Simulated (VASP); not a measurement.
Set up this calculation in VASP 6.6.1, as the native input.

- Task: single point
- Functional: LDA
- Potentials or basis: VASP PAW LDA potentials, release 64 (Ni, S)
- Cutoff: 520 eV
- k mesh: 6 × 6 × 4
- Occupations: gaussian, width 0.05 eV
- Spin: collinear spin, ferrimagnetic start
- Starting moments: [1.0, -0.5, 0.0, 0.0] μB
- Further INCAR settings: ALGO = Fast; EDIFF = 1e-06

The structure of NiS lies in POSCAR:

```
NiS
1.0
    3.4250012100      0.0000000000      0.0000000000
   -1.7125006100      2.9661380600      0.0000000000
    0.0000000000      0.0000000000      5.3399998700
Ni S
2 2
Direct
    0.0000000000      0.0000000000      0.0000000000
    0.0000000000      0.0000000000      0.5000000000
    0.3333333333      0.6666666667      0.2500000000
    0.6666666667      0.3333333333      0.7500000000
```

These files were run (other wordings do the same):

INCAR

```
SYSTEM = NiS
ALGO     = Fast           ! electronic algorithm
EDIFF    = 1E-6           ! SCF threshold, eV
ENCUT    = 520            ! plane-wave cutoff, eV
ISIF     = 2              ! what is computed and relaxed
ISMEAR   = 0              ! smearing method
ISPIN    = 2              ! spin polarisation
LASPH    = .TRUE.         ! aspherical terms in the spheres
LCHARG   = .TRUE.         ! write CHGCAR
LELF     = .TRUE.         ! ELF
LMAXMIX  = 4              ! l up to which the mixer works
LORBIT   = 11             ! projections on sites
LREAL    = .FALSE.        ! projectors in reciprocal space
LVHAR    = .TRUE.       
LWAVE    = .FALSE.        ! write WAVECAR
MAGMOM   = 1 -0.5 0 0     ! initial moments
NELM     = 100            ! most SCF steps
PREC     = Accurate       ! precision mode
SIGMA    = 0.05           ! smearing width, eV
```

KPOINTS

```
k-points
0
G
  6 6 4
  0 0 0
```

Potentials or basis: VASP PAW LDA potentials, release 64 (Ni, S).

Command:

```sh
$ cat potpaw_LDA.64/Ni/POTCAR potpaw_LDA.64/S/POTCAR > POTCAR
$ mpirun -np 1 vasp_std > vasp.out
```

It gave:

```yaml
Pressure: -12.6 GPa
Band_gap_on_the_k_mesh: none (metal or under the smearing width)
Net_moment: 0.00 μB per cell
Valence_electrons_inside_the_program's_atomic_spheres: Ni 9.27; S 3.62
```

It took 42 s on 1 thread of Intel(R) Xeon(R) Platinum 8488C (Sapphire Rapids) (shared host), peak memory 0.18 GiB.
